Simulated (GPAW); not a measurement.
A run of GPAW 26.7.0:

Contents of run.py:

```python
from ase import Atoms
from ase.eos import EquationOfState
from ase.io import Trajectory
from ase.units import GPa
from gpaw import GPAW, PW

atoms = Atoms(['Cr', 'Cr', 'B', 'B'],
              cell=[[1.4845, -3.929, 0.0],
                    [1.4845, 3.929, 0.0],
                    [0.0, 0.0, 2.932]],
              scaled_positions=[[0.1445, 0.8555, 0.25],
                                [0.8555, 0.1445, 0.75],
                                [0.435, 0.565, 0.25],
                                [0.565, 0.435, 0.75]],
              pbc=True)
atoms.set_initial_magnetic_moments([3.0, 3.0, 0.0, 0.0])

traj = Trajectory('eos.traj', 'w')
volumes, energies = [], []
for x in [0.94, 0.96, 0.98, 1.0, 1.02, 1.04, 1.06]:
    a = atoms.copy()
    a.set_cell(atoms.cell * x**(1 / 3), scale_atoms=True)
    calc = GPAW(mode=PW(800),
                xc='LDA',
                kpts={'size': (6, 6, 6), 'gamma': True},
                occupations={'name': 'fermi-dirac', 'width': 0.05},
                nbands=23,
                convergence={'density': 1e-05, 'energy': 1e-05},
                maxiter=150,
                txt=f'eos-{x:.2f}.txt')
    a.calc = calc
    energies.append(a.get_potential_energy(force_consistent=True))
    volumes.append(a.get_volume())
    p = -a.get_stress()[:3].mean() / GPa
    calc.write(f'eos-{x:.2f}.gpw')
    traj.write(a)
    print(f'{x:.2f} {volumes[-1]:10.4f} A^3 {energies[-1]:14.6f} eV {p:9.3f} GPa', flush=True)

v0, e0, B = EquationOfState(volumes, energies, eos='birchmurnaghan').fit()
print(f'V0 = {v0:.4f} A^3, E0 = {e0:.6f} eV, B0 = {B / GPa:.2f} GPa')
```

Potentials or basis: the program's PAW data sets (release 1.2.1) made for this functional, pw.

Run with:

```bash
$ OMP_NUM_THREADS=1 python run.py
```

Hardware: 1 thread of Arm Neoverse V2 (shared host).

Task: Estimate the wall time of this run.

Result: Wall time 16 min on 1 thread of Arm Neoverse V2, on a shared host, peak memory 0.49 GiB. Counts: scf iterations 102, plane waves 1670, bands 23, k points 68.
